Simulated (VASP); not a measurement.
NaHO, 3 atoms in the cell. The structure is trigonal, space group R3m (No. 160). The conventional cell has a = 3.811 Å, b = 3.811 Å, c = 7.622 Å, α = 90.00°, β = 90.00°, γ = 120.00°. Na (site symmetry 3m) is surrounded by 3 H at 2.26 Å and 3 O at 2.44 Å. H (site symmetry 3m) is surrounded by 1 O at 0.97 Å. Around O (site symmetry 3m) lie 1 H at 0.97 Å. The cell comes from a database or a generator and needn't be the stable form of this composition.

```yaml
Program: VASP 6.6.1
Task: single point
Functional: PBE
Potentials_or_basis: VASP PAW PBE potentials, release 64 (Na_pv, H, O)
Cutoff: 520 eV
k_mesh: 6 × 6 × 6
Occupations: gaussian, width 0.1 eV
Spin: no spin polarisation
Dipole_correction: no
Further_INCAR_settings: ALGO = Normal; EDIFF = 1e-07; NBANDS = 14
```

Potentials or basis: VASP PAW PBE potentials, release 64 (Na_pv, H, O).

The run is started by

```bash
$ cat potpaw_PBE.64/Na_pv/POTCAR potpaw_PBE.64/H/POTCAR potpaw_PBE.64/O/POTCAR > POTCAR
$ mpirun -np 1 vasp_std > vasp.out
```

Hardware: 1 thread of Intel(R) Xeon(R) Platinum 8488C (Sapphire Rapids) (shared host).

Question: How long does it take, and how much memory?

Answer: Wall time 10 s on 1 thread of Intel(R) Xeon(R) Platinum 8488C (Sapphire Rapids) (shared host), peak memory 0.15 GiB. Counts: scf iterations 14, k points 32.
